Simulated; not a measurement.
Wanted: the native input for a run.

| Item | Value |
| --- | --- |
| Task | relaxation of cell and atoms |
| Functional | r2SCAN |
| Potentials or basis | built-in PAW |
| Cutoff | 500 eV (not typed: the program's choice for these potentials) |
| k mesh | 6 × 6 × 5 |
| Occupations | fermi-dirac, width 0.05 eV |
| Spin | no spin polarisation |

Crystal: SiO2.

```xyz
9
Lattice="5.0605 0.0000 0.0000 -2.5303 4.3825 0.0000 0.0000 0.0000 5.5414" Properties=species:S:1:pos:R:3 pbc="T T T"
Si    2.5303    0.0000    0.0000
Si    1.2651    2.1913    3.6942
Si   -1.2651    2.1913    1.8471
O    -0.9468    3.4683    0.9236
O     0.0000    1.8284    2.7707
O     1.5835    0.9142    4.6178
O     3.4770    0.9142    0.9236
O     2.5303    2.5541    2.7707
O     0.9468    3.4683    4.6178
```

The cell comes from a database or a generator and needn't be the stable form of this composition.

These files were run (other wordings do the same):

input.yaml

```yaml
crystal:
  lattice:
    - [5.0605222284, 0.0, 0.0]
    - [-2.5302611142, 4.3825408062, 0.0]
    - [0.0, 0.0, 5.54135331]
  atoms:
    - { symbol: Si, position: [0.5, 0.0, 0.0] }
    - { symbol: Si, position: [0.5, 0.5, 0.6666666667] }
    - { symbol: Si, position: [0.0, 0.5, 0.3333333333] }
    - { symbol: O, position: [0.20860537, 0.79139463, 0.1666666667] }
    - { symbol: O, position: [0.20860537, 0.41721074, 0.5] }
    - { symbol: O, position: [0.41721074, 0.20860537, 0.8333333333] }
    - { symbol: O, position: [0.79139463, 0.20860537, 0.1666666667] }
    - { symbol: O, position: [0.79139463, 0.58278926, 0.5] }
    - { symbol: O, position: [0.58278926, 0.79139463, 0.8333333333] }
hamiltonian:
  xc: r2scan
  pseudopotentials: { kind: paw }
kpoints:
  mp_grid: { grid: [6, 6, 5] }
scf:
  occupations: { method: fermi_dirac, width: 0.05 }
output:
  forces: true
  stress: true
  eigenvalues: true
relax:
  f_tol: 0.01
  max_steps: 40
  cell: { stress_tol: 0.05 }
```

Potentials or basis: built-in PAW.

Run with:

```bash
$ dft run input.yaml --threads 4 --pin off --max-ram 11264MiB --backend cpu --events-out ev --progress --plain --runs-dir out
```

Results of the run:

```yaml
Relaxed_volume: 13.65 Å³/atom
Relaxed_cell: a = 5.060 Å, b = 5.060 Å, c = 5.541 Å, α = 90.00°, β = 90.00°, γ = 120.00°
Space_group_after_relaxing_to_0.05_Å: P6_422 (No. 181)
Energy_gained_by_relaxing: 0.0 meV/atom
Ionic_steps: 5
Pressure_after_relaxing: 0.0 GPa
Band_gap_on_the_k_mesh: 6.29 eV, indirect (least direct gap 6.49 eV)
```

Caveat: odd divisions of the mesh miss points on the zone boundary, where band edges often lie, so the gap on the mesh can be too wide; the plane-wave basis is chosen anew once the cell has moved, so the energies of steps on either side of that aren't comparable; the PAW data sets come from PBE, with cores solved anew for the run's functional, which leaves a small shift of forces and pressure.

It took 17 s on 4 threads of Arm Neoverse V2 (shared host), peak memory 0.67 GiB.
